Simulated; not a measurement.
# AgBr: levels along high-symmetry lines

```
Ag Br
1.0
     0.00000    2.89217    2.89217
     2.89217    0.00000    2.89217
     2.89217    2.89217    0.00000
Ag Br
1 1
Direct
  0.00000 0.00000 0.00000
  0.50000 0.50000 0.50000
```

Atom numbers follow the list: Ag1, Br2.

The cell is the one relaxed in the Materials Project (mp-23231), not relaxed further here; entries there can be hypothetical.

All numbers below come from DFT, r2SCAN, all-electron LAPW, scalar-relativistic.

Numerical set-up: a Γ-centred 7×7×7 k mesh, Fermi–Dirac smearing of 0.02 eV, basis error target 1 meV/atom, no spin polarisation.

Points in fractions of the reciprocal vectors of this cell: Γ (0, 0, 0), X (0.5, 0, 0.5), U (0.625, 0.25, 0.625), K (0.375, 0.375, 0.75), L (0.5, 0.5, 0.5), W (0.5, 0.25, 0.75). The path joins them by straight lines in the order Γ–X–U–K–Γ–L–W–X; legs that retrace an earlier one aren't tabulated. Energies are in eV from the top of the valence band.

**Question.** Is there a gap, and where are the band edges?

**Answer.** 1.30 eV, indirect from L (0.5, 0.5, 0.5) to Γ.

**Question.** List the levels between -20 and 7 eV at the symmetry points.

**Answer.** 
Γ: -15.42, -2.70 (×3), -2.69 (×2), -1.91 (×3), 1.30
X: -14.96, -4.17, -2.95, -2.78 (×2), -2.54, -2.33 (×2), -2.21, 2.24
U: -14.94, -4.09, -4.03, -3.72, -2.56, -2.37, -2.16, -1.93, -1.15, 3.56
K: -14.94, -4.09, -4.03, -3.72, -2.56, -2.37, -2.16, -1.93, -1.15, 3.56
L: -14.99, -5.11, -4.10 (×2), -2.42 (×2), -2.08, 0.00 (×2), 4.34
W: -14.93, -4.11, -3.85 (×2), -2.33, -2.29, -2.23 (×2), -1.40, 4.30

The run behind this (2 atoms in its input) took 28 s (wall time) on one thread of Arm Neoverse N1, with a peak memory of 0.34 GiB. Command: `dft run input.yaml --threads 1 --pin off --max-ram 2048MiB --backend cpu --events-out ev --progress --plain --runs-dir out`. The host was shared, and the program was a development build.
